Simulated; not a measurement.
Cu3Pt: the effect of functional

The system is Cu3Pt.

```
CELL_PARAMETERS angstrom
3.71000 0.00000 0.00000
0.00000 3.71000 0.00000
0.00000 0.00000 3.71000
ATOMIC_POSITIONS crystal
Pt 0.00000 0.00000 0.00000
Cu 0.50000 0.50000 0.00000
Cu 0.50000 0.00000 0.50000
Cu 0.00000 0.50000 0.50000
```

Alike in all runs:

* Program: an electronic-structure code
* Task: band structure
* Potentials or basis: all-electron LAPW, scalar-relativistic
* Cutoff: 271 eV (chosen from the basis error)
* Basis error allowed: 0.002 eV/atom
* k mesh: 7 × 7 × 7
* Occupations: fermi-dirac, width 0.05 eV
* Spin: no spin polarisation

```tsv
functional	pressure (GPa)
PBEsol	-6.1
LDA	-12.0
r2SCAN	?
```

Question: What does the run with functional r2SCAN give?

Answer: Pressure -3.6 GPa.

Run times: 3 timed runs behind this (inputs of 4 atoms) needed 19 to 22 s of wall time each, on 2 threads of Arm Neoverse V2. The hosts were shared, and the program was a development build.
